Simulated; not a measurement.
**Ca on a Ga site in GaN**

Theory: DFT PBE, scalar-relativistic, plane waves, PAW. Settings: 420 eV cutoff, 2×2×2 k-mesh, Gaussian smearing of 0.01 eV, collinear spin in charge 0 alone.

Host crystal, relaxed:

```yaml
crystal:
  lattice:
    - [3.21837, 0.00000, 0.00000]
    - [-1.60919, 2.78719, 0.00000]
    - [0.00000, 0.00000, 5.24317]
  atoms:
    - { symbol: Ga, position: [0.66667, 0.33333, 0.49913] }
    - { symbol: Ga, position: [0.33333, 0.66667, 0.99913] }
    - { symbol: N, position: [0.66667, 0.33333, 0.87587] }
    - { symbol: N, position: [0.33333, 0.66667, 0.37587] }
```

Supercell of 72 atoms, rows in host cell vectors: -3 -3 0; 3 0 0; 0 0 2. Atoms relax at the host's cell from a start displaced at random by 0.06 Å near the defect, so other minima may exist. The cell is small, so energies carry finite-size errors of tenths of an eV. The host's Kohn–Sham gap is 1.71 eV.

Defect: Ca on a Ga site, charge -1.

Command:

```bash
dft run input.yaml --threads 8 --pin off --max-ram 20480MiB --backend cpu --events-out ev --progress --plain --runs-dir out
```

The input:

```yaml
crystal:
  lattice:
    - [-4.8275562341, -8.3615726739, 0.0]
    - [9.6551124682, 0.0, 0.0]
    - [0.0, 0.0, 10.4863369411]
  atoms:
    - { symbol: Ca, position: [0.5584744804, 0.1148919148, 0.2437621908] }
    - { symbol: Ga, position: [0.5557643885, 0.1114693348, 0.7505634801] }
    - { symbol: Ga, position: [0.5551758857, 0.4474596565, 0.2506255352] }
    - { symbol: Ga, position: [0.5563952838, 0.4462784466, 0.7492177942] }
    - { symbol: Ga, position: [0.2196721924, 0.1118883909, 0.2506525882] }
    - { symbol: Ga, position: [0.2208828037, 0.1107635051, 0.7492318698] }
    - { symbol: Ga, position: [0.5551755669, 0.7748851435, 0.2505998328] }
    - { symbol: Ga, position: [0.5564037101, 0.7772539312, 0.7492097776] }
    - { symbol: Ga, position: [0.2224114197, 0.4447731455, 0.2488862354] }
    - { symbol: Ga, position: [0.2224034391, 0.4447633603, 0.7497380828] }
    - { symbol: Ga, position: [0.8923088033, 0.1119056691, 0.2506481766] }
    - { symbol: Ga, position: [0.8899441917, 0.1107641909, 0.7492176524] }
    - { symbol: Ga, position: [0.2197090438, 0.7749269155, 0.2506228796] }
    - { symbol: Ga, position: [0.2208817064, 0.7772614746, 0.7492200939] }
    - { symbol: Ga, position: [0.892334398, 0.4475359664, 0.250646275] }
    - { symbol: Ga, position: [0.8899416674, 0.4463083646, 0.7492182446] }
    - { symbol: Ga, position: [0.8890245736, 0.7780711972, 0.2496643365] }
    - { symbol: Ga, position: [0.8890535324, 0.7780879653, 0.749566435] }
    - { symbol: Ga, position: [0.4450942568, 0.8901497956, 0.5037945798] }
    - { symbol: Ga, position: [0.4414378719, 0.882846394, 0.9959548251] }
    - { symbol: Ga, position: [0.4450721392, 0.2220835233, 0.5038141921] }
    - { symbol: Ga, position: [0.441418344, 0.2257558326, 0.9959517356] }
    - { symbol: Ga, position: [0.1111781053, 0.8891688194, 0.4994177583] }
    - { symbol: Ga, position: [0.1109989537, 0.889073148, 0.9995577652] }
    - { symbol: Ga, position: [0.4442459629, 0.5556858619, 0.4996067254] }
    - { symbol: Ga, position: [0.4448823534, 0.5560095666, 0.9997591766] }
    - { symbol: Ga, position: [0.1114858247, 0.2228937945, 0.499615346] }
    - { symbol: Ga, position: [0.1111727216, 0.2222673907, 0.9997534174] }
    - { symbol: Ga, position: [0.7780074174, 0.8891553267, 0.4994055954] }
    - { symbol: Ga, position: [0.778088139, 0.8890729955, 0.9995601062] }
    - { symbol: Ga, position: [0.1114823387, 0.5557057445, 0.4996097175] }
    - { symbol: Ga, position: [0.1111799667, 0.5560372196, 0.9997539072] }
    - { symbol: Ga, position: [0.7770764508, 0.2221008665, 0.5038067972] }
    - { symbol: Ga, position: [0.784409371, 0.2257739874, 0.9959220769] }
    - { symbol: Ga, position: [0.7780013759, 0.5559840733, 0.4994105999] }
    - { symbol: Ga, position: [0.7780829581, 0.5561488675, 0.9995580637] }
    - { symbol: "N", position: [0.5570503076, 0.1174564009, 0.4570100989] }
    - { symbol: "N", position: [0.5557679961, 0.1114653099, 0.9431044608] }
    - { symbol: "N", position: [0.5555376198, 0.4444651778, 0.4387065357] }
    - { symbol: "N", position: [0.5573215527, 0.4476063373, 0.9362308141] }
    - { symbol: "N", position: [0.2227120083, 0.1116089839, 0.4387131186] }
    - { symbol: "N", position: [0.2195735342, 0.1098266901, 0.9362414694] }
    - { symbol: "N", position: [0.5555350214, 0.7782126111, 0.4386940649] }
    - { symbol: "N", position: [0.5573166233, 0.7768691603, 0.9362277118] }
    - { symbol: "N", position: [0.2223901098, 0.4447596982, 0.4371557355] }
    - { symbol: "N", position: [0.222401349, 0.4447688711, 0.9382326948] }
    - { symbol: "N", position: [0.8889562233, 0.1116125103, 0.4387093606] }
    - { symbol: "N", position: [0.8903206024, 0.1098308064, 0.9362317696] }
    - { symbol: "N", position: [0.222713431, 0.7782339911, 0.4387001824] }
    - { symbol: "N", position: [0.2195876934, 0.7768901417, 0.9362328882] }
    - { symbol: "N", position: [0.8889626403, 0.4444774945, 0.4387085299] }
    - { symbol: "N", position: [0.8903315581, 0.4476307218, 0.9362304116] }
    - { symbol: "N", position: [0.8890593808, 0.7780953828, 0.4374859052] }
    - { symbol: "N", position: [0.8890526015, 0.7780940112, 0.9381632766] }
    - { symbol: "N", position: [0.4301167575, 0.8589293797, 0.1792404223] }
    - { symbol: "N", position: [0.4437205949, 0.8874061611, 0.6923694131] }
    - { symbol: "N", position: [0.4269776153, 0.2345437863, 0.1761898828] }
    - { symbol: "N", position: [0.4437136129, 0.2234549434, 0.6923823552] }
    - { symbol: "N", position: [0.1115365239, 0.8893295728, 0.1883092017] }
    - { symbol: "N", position: [0.1107325446, 0.8889319978, 0.6872301798] }
    - { symbol: "N", position: [0.4443453033, 0.5557451342, 0.1876335024] }
    - { symbol: "N", position: [0.4441012937, 0.5556219151, 0.687358803] }
    - { symbol: "N", position: [0.1114689413, 0.2228589837, 0.1876305779] }
    - { symbol: "N", position: [0.1115729853, 0.223083596, 0.6873661261] }
    - { symbol: "N", position: [0.7777836203, 0.8893586981, 0.1883115732] }
    - { symbol: "N", position: [0.7782213735, 0.8889358646, 0.6872158684] }
    - { symbol: "N", position: [0.11146895, 0.5557517726, 0.18762765] }
    - { symbol: "N", position: [0.1115753932, 0.5556305107, 0.6873582873] }
    - { symbol: "N", position: [0.8103589187, 0.238754928, 0.1774213961] }
    - { symbol: "N", position: [0.7798119322, 0.223472637, 0.6923759527] }
    - { symbol: "N", position: [0.7777761988, 0.5555339391, 0.1883182789] }
    - { symbol: "N", position: [0.7782203682, 0.556409559, 0.6872218217] }
  host:
    lattice:
      - [3.2183708227, 0.0, 0.0]
      - [-1.6091854114, 2.7871908913, 0.0]
      - [0.0, 0.0, 5.2431684705]
    atoms:
      - { symbol: Ga, position: [0.6666666667, 0.3333333333, 0.4991348691] }
      - { symbol: Ga, position: [0.3333333333, 0.6666666667, 0.9991348691] }
      - { symbol: "N", position: [0.6666666667, 0.3333333333, 0.8758651309] }
      - { symbol: "N", position: [0.3333333333, 0.6666666667, 0.3758651309] }
total_charge: -1
basis:
  ecutwfc: 420
  xc_grid: 2
kpoints:
  mp_grid: { grid: [2, 2, 2], shift: [0.0, 0.0, 0.0] }
hamiltonian:
  xc: pbe
scf:
  occupations: { method: gaussian, width: 0.01 }
output:
  forces: true
  stress: false
  eigenvalues: true
  charged_corrections:
    defect_position: [0.55555556, 0.11111111, 0.24956743]
    epsilon: [[10.4928, 0.0, 0.0], [0.0, 10.4928, 0.0], [0.0, 0.0, 11.6882]]
relax:
  adjacent_minimum: "off"
  f_tol: 0.025
  max_steps: 45
```

From the output:

```
Warning: RAYON_NUM_THREADS=8 ignored (pool sized by the plan → 8); use --threads N
Crystal: 72 atoms, lattice volume = 846.582 Å³
Basis set: ecut = 420 eV, 16529 PW (Γ), exchange–correlation on 144×144×144 points (8 copies of the dense FFT grid, shifted against one another)
Bands: 395, of which v1, the nominal top of the filled ones, is band 323 counted from 1 (322 counted from 0)
Symmetry: 1 space group operations
Space group: P1 (ITA 1), of the structure as read, at distance tolerance 9.5e-5 Å
k-points: 8
relax step   1: F+E_penalty+E_count = -148067.47694223 eV  Δ(F+E_penalty+E_count) = +0.000e0 eV  max|allowed force component| = 1.003e0 eV/Å  Δτ_max = 0.0000 Å
relax step   2: F+E_penalty+E_count = -148067.59853206 eV  Δ(F+E_penalty+E_count) = -1.216e-1 eV  max|allowed force component| = 5.053e-1 eV/Å  Δτ_max = 0.0413 Å
relax step   3: F+E_penalty+E_count = -148067.62495538 eV  Δ(F+E_penalty+E_count) = -2.642e-2 eV  max|allowed force component| = 2.633e-2 eV/Å  Δτ_max = 0.0396 Å
relax step   4: F+E_penalty+E_count = -148067.62520550 eV  Δ(F+E_penalty+E_count) = -2.501e-4 eV  max|allowed force component| = 1.732e-3 eV/Å  Δτ_max = 0.0024 Å
SCF converged after 5 iterations
Free energy (F): -148067.625206 eV
E sigma→0 (E₀):  -148067.625206 eV
Fermi energy:    10.296380 eV
```

The relaxation gained 0.15 eV in 4 steps. The run took 3.5 min on 8 threads of Intel(R) Xeon(R) Processor @ 2.50GHz (Skylake/Cascade Lake) (shared host), peak memory 11 GiB.